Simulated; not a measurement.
**La₂Ti₂O₇, one structure, two calculations**

Cell: a refined structure from the COD whose atoms were relaxed with PBE, the cell held.

```
La Ti O
1.0
     7.80000    0.00000    0.00000
     0.00000    5.54600    0.00000
    -1.94560    0.00000   12.86471
La Ti O
8 8 28
Direct
  0.27952 0.74608 0.11594
  0.72048 0.24608 0.88406
  0.77324 0.73916 0.09711
  0.22676 0.23916 0.90289
  0.35069 0.19720 0.38956
  0.64931 0.69720 0.61044
  0.85277 0.15076 0.41775
  0.14723 0.65076 0.58225
  0.03177 0.23339 0.11957
  0.96823 0.73339 0.88043
  0.52748 0.23476 0.12127
  0.47252 0.73476 0.87873
  0.07764 0.70471 0.32310
  0.92236 0.20471 0.67690
  0.58313 0.70060 0.32664
  0.41687 0.20060 0.67336
  0.77709 0.19709 0.10929
  0.22291 0.69709 0.89071
  0.27325 0.31207 0.09291
  0.72675 0.81207 0.90709
  0.03474 0.97639 0.01843
  0.96526 0.47639 0.98157
  0.47501 0.97634 0.02019
  0.52499 0.47634 0.97981
  0.10702 0.03714 0.22827
  0.89298 0.53714 0.77173
  0.50782 0.04276 0.23141
  0.49218 0.54276 0.76859
  0.02894 0.54705 0.18552
  0.97106 0.04705 0.81448
  0.56234 0.55124 0.18430
  0.43766 0.05124 0.81570
  0.08570 0.44220 0.40869
  0.91430 0.94220 0.59131
  0.61793 0.42785 0.39817
  0.38207 0.92785 0.60183
  0.12238 0.92582 0.43128
  0.87762 0.42582 0.56872
  0.59661 0.91607 0.44025
  0.40339 0.41607 0.55975
  0.32768 0.66527 0.30911
  0.67232 0.16527 0.69089
  0.82578 0.78496 0.30455
  0.17422 0.28496 0.69545
```

Atoms are numbered from 1 in the order listed; like atoms form one site, named after its first atom.

First run. Method: Kohn–Sham DFT, PBE, plane waves and PAW, scalar-relativistic, 420 eV cutoff, Γ-centred 3×4×2 k-points, Fermi–Dirac smearing 0.02 eV.

```csv
site,atom,V_zz (10²¹ V/m²),η
La1,1,11.69,0.32
La3,3,12.32,0.64
La5,5,-15.98,0.92
La7,7,24.5,0.24
Ti11,11,-3.34,0.57
Ti15,15,-2.81,0.73
O25,25,0.64,0.51
O27,27,-0.48,0.69
O33,33,-0.55,0.82
O35,35,-0.60,0.57
O37,37,-0.60,0.99
O39,39,-0.79,0.81
O41,41,-2.04,1.00
O43,43,2.23,0.28
```

Second run. The same atoms and settings, except that the functional is r2SCAN and the cutoff is 500 eV.

(1) Given the first result, estimate the second.

Results:

(1) 

```
site  atom    V_zz     η  change of V_zz
 La1     1   12.27  0.32           +0.58
 La3     3   12.65  0.68           +0.33
 La5     5  -16.56  0.92           -0.58
 La7     7    25.4  0.24           +0.86
Ti11    11   -3.36  0.57           -0.02
Ti15    15   -2.81  0.74            0.00
 O25    25    0.72  0.26           +0.08
 O27    27    0.48  0.92               –
 O33    33   -0.63  0.50           -0.08
 O35    35   -0.45  0.76           +0.15
 O37    37    0.47  0.83               –
 O39    39   -0.82  0.95           -0.03
 O41    41    2.23  0.87               –
 O43    43    2.38  0.27           +0.15
```

The largest change of V_zz along a kept axis is on La7, from 24.5 to 25.4. In per cent, |V_zz| changes by +3 to +5 on La, 0 on Ti, -26 to +14 on O (all sites that start above 0.5, bar those whose gradient vanishes or changes sign or whose main axis turns by over 40°). Where |V_zz| stays above 0.1 and the axes keep their order, η moves most on O33, from 0.82 to 0.50. On O41, O37, O27 the largest principal value lies along another axis in the second run, so the two V_zz can't be compared directly. The table leaves out 8 of the 22 sites, with |V_zz| up to 4.65; their tensors move by 0.26 at most along any direction. The statements above cover all sites.

Without spin–orbit coupling (the program notes it for La) the gradients can shift by some per cent, and by up to a factor of two, as the program warns.
For the second run: The largest force is 0.3 eV/Å, so the atoms aren't at the calculated equilibrium and relaxing them would move these values.

Of two timed runs behind this (inputs of 44 atoms), the shorter took 2.8 min of wall time and the longer 5.8 min, on 4 threads of Intel Xeon Platinum 8259CL (Skylake/Cascade Lake). Launch command: `dft run input.yaml --threads 4 --pin off --max-ram 8192MiB --backend cpu --events-out ev --progress --plain --runs-dir out`. The hosts were shared, so the times are rough. The program was a development build.
